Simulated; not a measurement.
# MnBr2 under changes of volume

One of the cells (26.075 Å³/atom); the others are scaled copies at fixed shape and fractional positions:

```xyz
3
Lattice="3.8200 0.0000 0.0000 -1.9100 3.3082 0.0000 0.0000 0.0000 6.1900" Properties=species:S:1:pos:R:3 pbc="T T T"
Br    1.9100    1.1027    4.6425
Br    0.0000    2.2055    1.5475
Mn    0.0000    0.0000    0.0000
```

| Property | Result |
| --- | --- |
| Program | unnamed code |
| Functional | LDA |
| Potentials or basis | all-electron LAPW, scalar-relativistic |
| Cutoff | 216 eV (chosen from the basis error) |
| Basis error allowed | 0.002 eV/atom |
| k mesh | 8 × 8 × 5 |
| Occupations | fermi-dirac, width 0.05 eV |
| Spin | collinear spin, ferromagnetic start |
| Starting moments | [0.0, 0.0, 4.0] μB |

```tsv
volume (Å³/atom)	energy over the lowest point (meV/atom)	pressure (GPa)	gap on the mesh (eV)	largest force (eV/Å)
24.511	0.00	-0.8	0.86	0.211
25.032	4.43	-1.8	0.94	0.332
25.554	11.94	-2.7	1.02	0.443
26.075	22.18	-3.5	1.10	0.546
26.597	?	?	?	?
27.118	49.62	-4.8	1.24	0.729
27.640	66.30	-5.4	1.30	0.810
```

Q: What does the run at 26.597 Å³/atom give?

A: Energy over the lowest point 34.83 meV/atom; pressure -4.2 GPa; gap on the mesh 1.17 eV; largest force 0.641 eV/Å.

Worked out: A Birch-Murnaghan fit of order 3 (a polynomial in V^(-2/3)) to the other rows has its minimum at 24.12 Å³/atom, just outside them, with B0 = V·E''(V) = 54 GPa and B' = 4.7 at fixed shape and positions, which overstates the stiffness. It gives 34.85 meV/atom at 26.597 Å³/atom, against the run's 34.83, and -dE/dV = -4.2 GPa, against -4.2. A straight line through the other rows of the gap, of slope 3.69 eV per unit of ln V, gives 1.17 eV, against the run's 1.17.

Energies are extrapolated to zero smearing.

Caveats: an odd mesh through Γ misses points on the zone boundary, where band edges often lie; the cell's inner coordinates are idealised or old, which leaves forces on the atoms. Spin-orbit coupling on Br is left out.

Timing: 7 timed runs behind this (LDA single point; inputs of 3 atoms) took 13 s of wall time each, on 4 threads of Arm Neoverse V1. Launch command: `dft run input.yaml --threads 4 --pin off --max-ram 12288MiB --backend cpu --events-out ev --progress --plain --runs-dir out`. The hosts were shared, and the program was a development build.
